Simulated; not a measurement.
## Defect calculation, host Si

All numbers below come from an electronic-structure code, DFT PBE, scalar-relativistic, plane waves, PAW. Run with 420 eV cutoff, 2×2×2 k-mesh, shifted by half a step, Gaussian smearing of 0.01 eV, collinear spin in charge 0 alone.

Host crystal, relaxed:

```xyz
2
Lattice="0.0000 2.7350 2.7350 2.7350 0.0000 2.7350 2.7350 2.7350 0.0000" Properties=species:S:1:pos:R:3 pbc="T T T"
Si    4.1026    4.1026    4.1026
Si    2.7350    2.7350    2.7350
```

Supercell of 32 atoms, rows in host cell vectors: -1 3 -1; 3 -1 -1; -1 -1 -1. Atoms relax at the host's cell from a start displaced at random by 0.06 Å near the defect, so other minima may exist. The cell is small, so energies carry finite-size errors of tenths of an eV. The host's Kohn–Sham gap is 0.61 eV. Atoms are taken from and returned to the elements' standard states. Charged cells are corrected for image charges with the computed static dielectric tensor (mean 13.0) and aligned with the host's potential at far atoms (alignment terms reach 0.38 eV; the program doubts the alignment in some charges, where it is up to 0.38 eV). No band-filling term is added, and the Fermi level counts from the host's valence band top.

Spin-orbit coupling is left out, which matters for the bands and energies of heavy elements. Starting moments were lost in some runs.

The defect is a foreign atom on a Si site at (0.750, 0.750, 0.750) of the host cell.

```json
{"charge": "0", "E_f at the valence band top (eV)": "2.33", "over the neutral state (eV)": "0.00", "moment (μB)": "0.50", "largest move (Å)": "0.21", "atoms near the site": "3 Si at 2.56 Å, 1 Si at 2.60 Å"}
{"charge": "-1", "E_f at the valence band top (eV)": "2.30", "over the neutral state (eV)": "-0.03", "moment (μB)": "0.00", "largest move (Å)": "0.17", "atoms near the site": "4 Si at 2.54 Å"}
```

Among the charges computed the stable one is -1 at the valence band top and stays so across the gap. In charge 0 the extra carrier would gain by moving to a band edge of the host, so it isn't bound in the gap. In charge 0 the cell has partly filled bands: a level of the defect may be part filled, the carrier may sit in the host's bands, or levels may cross between the k points, so transitions that involve it are doubtful. Without the alignment that the program doubts, the level (0/-1) would lie at 0.35 eV, inside the gap, so these runs don't decide whether the defect changes charge there. Fractional moments come from partly filled bands of the small cell.

Which element is it? Judge by the nearest distance in charge 0 and covalent radii.
A. Tl
B. Ni
C. Be
D. Ge
E. Al

A. The nearest neighbour is Si at 2.56 Å, and the summed covalent radii with Si are 2.32 Å for Al, 2.07 Å for Be, 2.31 Å for Ge, 2.35 Å for Ni, 2.56 Å for Tl, so Tl fits best. Bonds can miss such sums by a tenth of an ångström or more.

Cost: 3 runs of about 26 core-minutes in all, on Intel Xeon Processor @ 2.50GHz (Skylake/Cascade Lake) (shared hosts).